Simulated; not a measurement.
# Charge transition levels of the F interstitial in MoS2, term by term

These are results of an electronic-structure code, DFT PBE+D3(BJ), scalar-relativistic, plane waves, PAW, not measurements. Run with 420 eV cutoff, 2×2×2 k-mesh, shifted by half a step, Gaussian smearing of 0.01 eV, collinear spin in charge 0 alone.

Host crystal, relaxed:

```
Mo S
1.0
     3.14950    0.00000    0.00000
    -1.57475    2.72755    0.00000
     0.00000    0.00000    6.64571
Mo S
1 2
Direct
  0.00000 0.00000 0.00000
  0.33333 0.66667 0.23576
  0.33333 0.66667 0.76424
```

The F interstitial was set at (0.625, 0.312, 0.143) of the host cell, in a supercell of 36 sites (685 Å³), relaxed at fixed cell in each charge q. In charges 0, -1 some atom moved by up to 1.0 Å, so the relaxed defect can differ in kind from the start: near the site, 2 S at 1.87 Å, 1 Mo at 1.95 Å, 1 S at 2.03 Å, 2 Mo at 2.10 Å became 3 Mo at 2.01 Å, 6 S at 2.50 Å (charge 0); 3 Mo at 2.03 Å, 3 S at 2.48 Å, 3 S at 2.49 Å (charge -1). The host's Kohn–Sham gap is 1.20 eV and its static dielectric constant 11.0 (mean). For each charge: the supercell's free energy over the neutral one with q electrons exchanged at the valence band top, F(q) − F(0) + qE_v; the image-charge term; and the term that aligns the potential far from the defect with the host's.

| q | F(q) − F(0) + qE_v (eV) | image charge (eV) | alignment (eV) |
| --- | --- | --- | --- |
| 0 | 0.000 | 0.000 | 0.000 |
| -1 | 0.896 | 0.238 | -0.215 |

Task: Add the terms and find the levels between neighbouring charges, ε(q/q′) = [A(q′) − A(q)]/(q − q′), with and without the two corrections.

Result: A(q): 0.000 eV for 0, 0.919 eV for -1.
```tsv
level	corrected (eV over E_v)	uncorrected (eV)
(0/-1)	0.92	0.90
```

As a check, a point charge in a simple cubic cell of this volume has q²αe²/(2εL) = 0.211 q² eV (e² = 14.40 eV Å, α = 2.837, L = 8.82 Å); the shape of the real cell and the anisotropy of ε can change it somewhat. The term grows as q², so it pushes donor levels down and acceptor levels up. The program doubts the alignment for q = -1, so levels beside it are uncertain by about that term.

Task: Which of these charges is lowest with the Fermi level at the valence band top, at mid-gap and at the conduction band bottom?

Result: The line A(q) + qE_F that lies lowest gives the charge: 0 at E_F = 0.00 eV, 0 at E_F = 0.60 eV, -1 at E_F = 1.20 eV. Charges beyond those computed could lie lower near the band edges.

Task: The neutral defect forms at 1.87 eV with atoms taken from and returned to the elements. What are the formation energies at those three Fermi levels, and what share of sites would hold the defect at 1200 K with E_F at mid-gap, if the host still stood at that temperature?

Result: E_f = E_f(0) + A(q) + qE_F = 1.87, 1.87, 1.59 eV. In the dilute limit the share is exp(−E_f/k_BT) = exp(−1.871/0.1034) = 1.4×10⁻⁸, leaving out degeneracy and vibrational entropy. This is the F-rich limit; a poorer supply of F, or a competing compound of it, raises E_f. The small cell and the narrow Kohn–Sham gap leave errors of tenths of an eV or more, which change the share by orders of magnitude.

This form isn't the usual stable structure of the compound.

Wall times, where recorded: PBE+D3(BJ) single point (36 atoms), 5.1 s; PBE+D3(BJ) relaxation (2 runs, 37 atoms), 31 s to 2.7 min each. They ran on 4 threads of AMD EPYC 9R45 (Zen 5). Launch command: `dft run input.yaml --threads 4 --pin off --max-ram 10240MiB --backend cpu --events-out ev --progress --plain --runs-dir out`. This isn't a like-for-like benchmark. The machines were shared, so the times are rough. The program was a development build.
